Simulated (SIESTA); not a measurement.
VO2:

```
CELL_PARAMETERS angstrom
5.43648 0.00000 0.00000
0.00000 4.50496 0.00000
-2.03680 0.00000 5.03763
ATOMIC_POSITIONS crystal
V 0.24917 0.00422 0.24518
V 0.75083 0.50422 0.25482
V 0.75083 0.99578 0.75482
V 0.24917 0.49578 0.74518
O 0.40081 0.29863 0.10095
O 0.59919 0.79863 0.39905
O 0.59919 0.70137 0.89905
O 0.40081 0.20137 0.60095
O 0.10015 0.79831 0.90094
O 0.89985 0.29831 0.59906
O 0.89985 0.20169 0.09906
O 0.10015 0.70169 0.40094
```

The cell is a database's computed one.

* Program: SIESTA 5.4.2
* Task: relaxation of cell and atoms
* Functional: PBE
* Potentials or basis: PseudoDojo 0.4 standard (PBE files)
* Basis: SZ (energy shift 0.01 Ry)
* Grid cutoff: 800 Ry
* Energy shift: 0.01 Ry
* k mesh: 4 × 4 × 4
* Occupations: fermi-dirac, width 0.05 eV
* Spin: collinear spin, ferromagnetic start
* Starting moments: [2.0, 2.0, 2.0, 2.0, 0.0, 0.0, 0.0, 0.0, 0.0, 0.0, 0.0, 0.0] μB

At the start: pressure -23.3 GPa; volume 10.28 Å³/atom.

**Question.** Where does the relaxation end?

**Answer.** Over 18 steps the energy falls by 114.7 meV/atom and the volume is 9.36 Å³/atom (-9.0 %); space group P4_2/mnm (No. 136, to 0.05 Å); moment 3.82 μB per cell.

Step by step:
```csv
step,energy change (eV),largest force (eV/Å),pressure (GPa),volume (Å³)
1,0.0000,0.2697,-23.32,123.38
2,-0.5867,0.2093,-16.33,119.35
3,-1.0589,0.3206,-3.49,113.70
4,-0.9814,0.8783,13.16,108.21
5,-1.0992,0.4548,0.87,112.10
6,-1.3292,0.3487,2.30,111.42
7,-1.3273,0.2920,2.14,111.48
8,-1.3123,0.6917,-2.63,113.36
9,-1.3700,0.1597,-0.23,112.34
10,-1.3432,0.4845,1.23,112.09
11,-1.3725,0.0750,0.06,112.28
12,-1.3747,0.0589,-0.09,112.31
13,-1.3762,0.0429,-0.30,112.36
14,-1.3736,0.1128,-0.62,112.45
15,-1.3762,0.0437,-0.31,112.36
16,-1.3667,0.1889,1.91,111.69
17,-1.3765,0.0215,0.09,112.24
18,-1.3768,0.0236,-0.07,112.29
```

Final structure:
```
CELL_PARAMETERS angstrom
5.28028 -0.00001 -0.20647
-0.00001 4.49177 0.00002
-2.16961 0.00002 4.81922
ATOMIC_POSITIONS crystal
V 0.25013 0.99947 0.24863
V 0.74987 0.49947 0.25138
V 0.74986 0.00053 0.75138
V 0.25014 0.50053 0.74862
O 0.39888 0.29714 0.10038
O 0.60112 0.79713 0.39961
O 0.60112 0.70286 0.89962
O 0.39888 0.20287 0.60039
O 0.10129 0.79703 0.89800
O 0.89873 0.29705 0.60199
O 0.89872 0.20297 0.10200
O 0.10127 0.70295 0.39801
```

Caveat: the basis has no polarisation orbitals; the basis of atomic orbitals isn't converged, which shifts pressures, moduli and gaps.

Timing: the PBE cell relaxation behind this (12 atoms in its input) took 13 min on one thread of Arm Neoverse V1. Launch command: `siesta VO2.fdf > VO2.out 2>&1`. The host was shared, so the time is rough.
